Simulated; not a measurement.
# ZnIn2S4 — field gradients at the nuclei

The cell is a computed structure from the Materials Project (it need not be an observed phase).

```cif
data_ZnIn2S4
_symmetry_space_group_name_H-M 'P-3m1'
_symmetry_Int_Tables_number 164
_cell_length_a 3.9291
_cell_length_b 3.9291
_cell_length_c 28.2069
_cell_angle_alpha 90.000
_cell_angle_beta 90.000
_cell_angle_gamma 120.000
loop_
_atom_site_label
_atom_site_type_symbol
_atom_site_symmetry_multiplicity
_atom_site_Wyckoff_symbol
_atom_site_fract_x
_atom_site_fract_y
_atom_site_fract_z
Zn Zn 2 d 0.3333 0.6667 0.5364
In3 In 2 d 0.3333 0.6667 0.1245
In5 In 2 c 0.0000 0.0000 0.7323
S7 S 2 d 0.6667 0.3333 0.5554
S8 S 2 d 0.3333 0.6667 0.2100
S9 S 2 d 0.6667 0.3333 0.0839
S12 S 2 d 0.6667 0.3333 0.3104
```

One atom of each set is listed.

Method: Kohn–Sham DFT, PBE, plane waves and PAW, scalar-relativistic, 420 eV cutoff, Γ-centred 8×8×1 k-points, Fermi–Dirac smearing 0.02 eV.

Conventions: |V_zz| ≥ |V_yy| ≥ |V_xx|, η = (V_xx − V_yy)/V_zz, C_Q = eQV_zz/h.

Zn-67: I = 5/2, Q = 122.0 mb; 115In: I = 9/2, Q = 772.0 mb; ³³S: I = 3/2, Q = -69.40 mb. Quadrupole moments are those of Pyykkö's year-2017 table.

```tsv
site	atoms	first shell	V_zz (10²¹ V/m²)	η	C_Q (MHz)
Zn	2	4 S at 2.33–2.59 Å	4.36	0.00	12.9
In3	2	4 S at 2.41–2.54 Å	-9.82	0.00	-183
In5	2	6 S at 2.57–2.79 Å	7.92	0.00	148
S7	2	4 Zn at 2.33–2.59 Å	-4.47	0.00	7.50
S8	2	4 In at 2.41–2.79 Å	12.36	0.00	-20.7
S9	2	3 In at 2.54 Å	-5.97	0.00	10.0
S12	2	3 In at 2.57 Å	-5.96	0.00	10.0
```

An axis of threefold or higher order runs through Zn, In3, In5, S7, S8 and S9 and others, so V_zz lies along it and η is zero.

Without spin–orbit coupling (the program notes it for In) the gradients can shift by some per cent, and by up to a factor of two, as the program warns. With a gap of 0.4 eV on this mesh, the gradients can still move by some per cent as the k-mesh gets denser.

The run behind this (14 atoms in its input) took 17 s of wall time on one thread of Intel Xeon 6975P-C (Granite Rapids). The command was `dft run input.yaml --threads 1 --pin off --max-ram 2560MiB --backend cpu --events-out ev --progress --plain --runs-dir out`. The host was shared, and the program was a development build.
